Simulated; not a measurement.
**Why doesn't this Sr2NiTeO6 calculation finish?**

System: Sr2NiTeO6, the coordinates of a database entry, unrelaxed (space group C2/m); the cell holds 10 atoms. Forces or pressure are large there, so the entry is far from the computed equilibrium and may be faulty or of a sample under other conditions. Source: COD entry 1527664, which need not be the ambient phase.

All numbers below come from DFT, PBE, PAW, plane waves, scalar-relativistic.

```yaml
crystal:
  lattice:
    - [4.8245, -2.8065, 0.0]
    - [4.8245, 2.8065, 0.0]
    - [-3.22741, 0.0, 4.55317]
  atoms:
    - { symbol: O, position: [0.758, 0.758, 0.758] }
    - { symbol: O, position: [0.242, 0.242, 0.242] }
    - { symbol: Te, position: [0.0, 0.0, 0.0] }
    - { symbol: Sr, position: [0.75, 0.75, 0.25] }
    - { symbol: Sr, position: [0.25, 0.25, 0.75] }
    - { symbol: O, position: [0.7623, 0.2419, 0.2417] }
    - { symbol: O, position: [0.7581, 0.2377, 0.7583] }
    - { symbol: O, position: [0.2377, 0.7581, 0.7583] }
    - { symbol: O, position: [0.2419, 0.7623, 0.2417] }
    - { symbol: Ni, position: [0.0, 0.0, 0.5], spin: 2.0 }
magnetization:
  spin_polarized: true
hamiltonian:
  xc: pbe
  pseudopotentials: { kind: paw }
basis:
  ecutwfc: 420
kpoints:
  mp_grid: { grid: [4, 4, 4] }
scf:
  occupations: { method: fermi_dirac, width: 0.05 }
  lower_state_search: "off"
  algorithm: density_mixing
  max_iter: 80
  mixing: { algorithm: anderson, ndim: 2, beta: 0.02, preconditioner: none }
output:
  forces: true
  stress: true
```

The starting density is a sum of atomic densities.

A semilocal functional without U tends to delocalise d and f electrons, and can give a metal where the real compound is an insulator. With one magnetic atom in the cell its copies can only be parallel; orders in a larger cell may lie lower. Only one magnetic start was run, with no search, so the state need not be the lowest.

Launched as:
```sh
dft run input.yaml --threads 2 --pin off --max-ram 5120MiB --backend cpu --events-out ev --progress --plain --runs-dir out
```

It took 51 s on 2 threads of Arm Neoverse V2 (shared host), peak memory 0.53 GiB.

| iteration | Harris–Foulkes energy + 23324 (eV) | largest residual (eV) | M (μB) | absolute moment (μB) |
| --- | --- | --- | --- | --- |
| 1 | 0.9672 | 7.61e+01 | 0.03 | 0.15 |
| 2 | 3.7978 | 6.61e+01 | 0.10 | 0.16 |
| 3 | 6.1894 | 5.63e+01 | 0.20 | 0.26 |
| 4 | 12.3741 | 2.52e+01 | 0.02 | 0.51 |
| 5 | 14.8320 | 5.61e+00 | 0.09 | 0.51 |
| 6 | 14.9977 | 5.08e+00 | 0.07 | 0.51 |
| 8 | 15.7572 | 3.22e+00 | 0.03 | 0.44 |
| 15 | 16.1211 | 6.68e-01 | 0.21 | 0.27 |
| 23 | 16.2479 | 1.13e-01 | 0.05 | 0.09 |
| 30 | 16.2674 | 4.41e-02 | 0.04 | 0.05 |
| 37 | 16.2616 | 2.83e-02 | -0.01 | 0.02 |
| 44 | 16.2704 | 9.68e-03 | -0.02 | 0.04 |
| 51 | 16.2717 | 4.67e-03 | -0.03 | 0.04 |
| 58 | 16.2713 | 3.18e-03 | -0.03 | 0.03 |
| 66 | 16.2721 | 8.43e-04 | -0.02 | 0.02 |
| 73 | 16.2719 | 7.20e-04 | -0.01 | 0.01 |
| 76 | 16.2721 | 4.73e-04 | -0.01 | 0.01 |
| 77 | 16.2721 | 3.96e-04 | 0.00 | 0.01 |
| 78 | 16.2722 | 3.21e-04 | 0.00 | 0.01 |
| 79 | 16.2722 | 2.66e-04 | 0.00 | 0.01 |
| 80 | 16.2722 | 2.12e-04 | 0.00 | 0.01 |

The run ends with: did not converge after 80 iterations: dr2 = 2.12e-4 (threshold 1.00e-7), under the density mixer `anderson` [...]

Problem. What is the cause, and what cures it?

Solution. The residual is still falling at the end, but too slowly: by 5.6 decades in 80 iterations (from 7.6e+01 to 2.1e-04 eV); the run has run out of iterations. The setting at fault is “Anderson, β 0.02, history 2, no preconditioner”: with the default settings (MSR1 mixing, preconditioner Kerker) the same cell converges in 19 iterations, non-magnetic, no gap on the k-mesh. Changes that cure it: a switch to direct minimisation allowed after 20 iterations, with a limit of 80 (30 iterations); iteration limit raised to 200 (132 iterations). No help: mixing history raised to 8 (stalls, last residual 5e-06 eV); β raised to 0.5 (cycles, last residual 2e+02 eV).
